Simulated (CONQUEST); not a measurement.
# NbRu under changes of volume

One of the cells (15.210 Å³/atom); the others are scaled copies at fixed shape and fractional positions:

```
CELL_PARAMETERS angstrom
3.00000 0.00000 0.00000
0.00000 3.00000 0.00000
0.00000 0.00000 3.38000
ATOMIC_POSITIONS crystal
Ru 0.50000 0.50000 0.50000
Nb 0.00000 0.00000 0.00000
```

| Quantity | Value |
| --- | --- |
| Program | CONQUEST 1.3 |
| Functional | PBE |
| Potentials or basis | PseudoDojo NC PBE, DZP, grid of 32 × 32 × 32 points |
| k mesh | 9 × 9 × 8 |
| Occupations | fermi-dirac, width 0.05 eV |
| Spin | no spin polarisation |

```csv
volume (Å³/atom),energy over the lowest point (meV/atom),pressure (GPa)
14.297,192.65,37.1
14.602,129.72,29.7
14.906,80.22,22.4
15.210,?,?
15.514,19.48,10.5
15.818,5.30,5.1
16.123,0.00,0.5
```

Question: What does the run at 15.210 Å³/atom give?

Answer: Energy over the lowest point 44.36 meV/atom; pressure 16.0 GPa.

Worked out: A Birch-Murnaghan fit of order 3 (a polynomial in V^(-2/3)) to the other rows has its minimum at 16.15 Å³/atom, just outside them, with B0 = V·E''(V) = 234 GPa and B' = 4.4 at fixed shape and positions, which overstates the stiffness. It gives 44.26 meV/atom at 15.210 Å³/atom, against the run's 44.36, and -dE/dV = 16.0 GPa, against 16.0.

Energies are extrapolated to zero smearing.

Caveats: the basis of atomic orbitals isn't converged, which shifts pressures, moduli and gaps.

Cost: 7 timed runs behind this (PBE equation of state) took 2.2 to 2.7 min of wall time each (median 2.5 min), on one thread of Intel Xeon at 2.6 GHz (Ice Lake). Launch command: `OMP_NUM_THREADS=1 Conquest`. The hosts were shared with other jobs.
